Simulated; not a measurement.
What a change of settings does to a run on MgRh

The cell is COD entry 1539836, as deposited and not checked against the literature; nothing was relaxed. The listed cell was then made from it by scaling, straining or moving an atom.

First run: DFT, PBE, all-electron LAPW, scalar-relativistic.

Command: `dft run input.yaml --threads 1 --pin off --max-ram 2048MiB --backend cpu --events-out ev --progress --plain --runs-dir out` The run took 20 s on 1 thread of Intel(R) Xeon(R) 6975P-C (Granite Rapids), on a shared host, peak memory 0.72 GiB.

```yaml
crystal:
  lattice:
    - [3.068208, 0.0, 0.0]
    - [0.0, 3.068208, 0.0]
    - [0.0, 0.0, 3.0992]
  atoms:
    - { symbol: Mg, position: [0.0, 0.0, 0.0] }
    - { symbol: Rh, position: [0.5, 0.5, 0.5] }
kpoints:
  mp_grid: { grid: [13, 13, 13] }
scf:
  occupations: { method: fermi_dirac, width: 0.05 }
hamiltonian:
  xc: pbe
  pseudopotentials: { kind: all_electron, lapw: { basis_error: 0.00025 } }
output:
  forces: true
  stress: true
  eigenvalues: true
```

Result: converged; pressure 5.38 GPa; 7 SCF iterations.

Spin polarisation is left out, and whether a magnetic state lies lower isn't shown here.

The input is then changed:

```diff
@@ -8,5 +8,5 @@
     - { symbol: Rh, position: [0.5, 0.5, 0.5] }
 kpoints:
-  mp_grid: { grid: [13, 13, 13] }
+  mp_grid: { grid: [20, 20, 20] }
 scf:
   occupations: { method: fermi_dirac, width: 0.05 }
```

(1) What does the second run give?

Answers

(1) It converged; energy at zero smearing -1.3 meV/atom from the first run; pressure 5.34 GPa; 7 SCF iterations.
